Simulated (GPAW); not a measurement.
Si: band structure with PBE

The system is Si.

```
Si
1.0
     0.00000    2.72185    2.72185
     2.72185    0.00000    2.72185
     2.72185    2.72185    0.00000
Si
2
Direct
  0.50000 0.50000 0.50000
  0.75000 0.75000 0.75000
```

```json
{
  "Program": "GPAW 26.7.0",
  "Task": "band structure",
  "Functional": "PBE",
  "Potentials or basis": "GPAW PAW data sets (gpaw-data 1.2.1)",
  "Cutoff": "600 eV",
  "Basis": "pw",
  "k mesh": "8 × 8 × 8",
  "Occupations": "fermi-dirac, width 0.05 eV",
  "Spin": "no spin polarisation",
  "Maxiter": "150",
  "Band path": "GXWKGLUWLK,UX",
  "Band points": "80"
}
```

```yaml
Pressure: 1.6 GPa
Band_gap_on_the_k_mesh: 0.62 eV, indirect (least direct gap 2.56 eV)
Band_gap_along_the_path: 0.58 eV, indirect (least direct gap 2.56 eV)
```

Levels at the corners of the path, in eV from the valence-band top:
```
point  band 1  band 2  band 3  band 4  band 5  band 6  band 7  band 8
    Γ  -11.92    0.00    0.00    0.00    2.56    2.56    2.56    3.28
    X   -7.80   -7.80   -2.84   -2.84    0.72    0.72   10.05   10.05
    W   -7.64   -7.64   -3.83   -3.83    4.27    4.27    4.98    4.98
    K   -8.21   -7.21   -4.27   -2.41    1.21    4.12    7.44    7.99
    Γ  -11.92    0.00    0.00    0.00    2.56    2.56    2.56    3.28
    L   -9.60   -6.94   -1.19   -1.19    1.51    3.34    3.34    7.73
    U   -8.21   -7.21   -4.27   -2.41    1.21    4.12    7.44    7.99
    W   -7.64   -7.64   -3.83   -3.83    4.27    4.27    4.98    4.98
    L   -9.60   -6.94   -1.19   -1.19    1.51    3.34    3.34    7.73
    K   -8.21   -7.21   -4.27   -2.41    1.21    4.12    7.44    7.99
    U   -8.21   -7.21   -4.27   -2.41    1.21    4.12    7.44    7.99
    X   -7.80   -7.80   -2.84   -2.84    0.72    0.72   10.05   10.05
```

It took 23 s on 1 thread of Arm Neoverse V2 (shared host), peak memory 0.21 GiB.

As with any semilocal functional, this PBE gap is likely too small.
